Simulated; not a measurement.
**Calculated electrostatic potentials at the O nuclei for NaCaNb2O6F**

Cell: a computed structure from the Materials Project (it need not be an observed phase).

```cif
data_NaCaNb2O6F
_symmetry_space_group_name_H-M 'Imma'
_symmetry_Int_Tables_number 74
_cell_length_a 7.4387
_cell_length_b 7.5308
_cell_length_c 10.5755
_cell_angle_alpha 90.000
_cell_angle_beta 90.000
_cell_angle_gamma 90.000
loop_
_atom_site_label
_atom_site_type_symbol
_atom_site_symmetry_multiplicity
_atom_site_Wyckoff_symbol
_atom_site_fract_x
_atom_site_fract_y
_atom_site_fract_z
Na Na 4 c 0.7500 0.2500 0.2500
Ca Ca 4 b 0.0000 0.0000 0.5000
Nb5 Nb 4 a 0.0000 0.5000 0.0000
Nb6 Nb 4 d 0.2500 0.2500 0.7500
O9 O 16 j 0.3034 0.0598 0.6233
O10 O 4 e 0.5000 0.2500 0.4366
O16 O 4 e 0.5000 0.2500 0.8226
F F 4 e 0.0000 0.2500 0.3818
```

One atom of each set is listed; the run and its k-mesh use a cell of 22 atoms with edges of 7.48, 7.48, 7.48 Å.

All values are calculated (DFT, PBE, plane waves and PAW, scalar-relativistic, 420 eV cutoff, Γ-centred 4×4×4 k-points, Fermi–Dirac smearing 0.02 eV), not measured.

The potential at a nucleus is that of all electrons and the other nuclei. A higher potential binds the core electrons more strongly, so differences between sites of one element are the initial-state part of core-level shifts.

(1) Rank the O sites by the potential at the nucleus, lowest first, and give each against the lowest.
A. O9: 2 Nb at 2.00–2.01 Å, angle 138°; also 1 Ca at 2.64 Å, 1 Na at 2.72 Å
B. O16: 2 Nb at 2.01 Å, angle 135°; also 2 Ca at 2.66 Å
C. O10: 2 Nb at 2.00 Å, angle 141°; also 2 Na at 2.71 Å

Results:

(1) C (0.00 V), A (0.22 V), B (0.44 V).

The largest force is 0.3 eV/Å, so the atoms aren't at the calculated equilibrium and relaxing them would move these values.

Time and hardware: the run behind this (22 atoms in its input) needed 43 s of wall time on one thread of Intel Xeon Platinum 8488C (Sapphire Rapids). Launch command: `dft run input.yaml --threads 1 --pin off --max-ram 2560MiB --backend cpu --events-out ev --progress --plain --runs-dir out`. The host was shared, so the time is rough. The program was a development build.
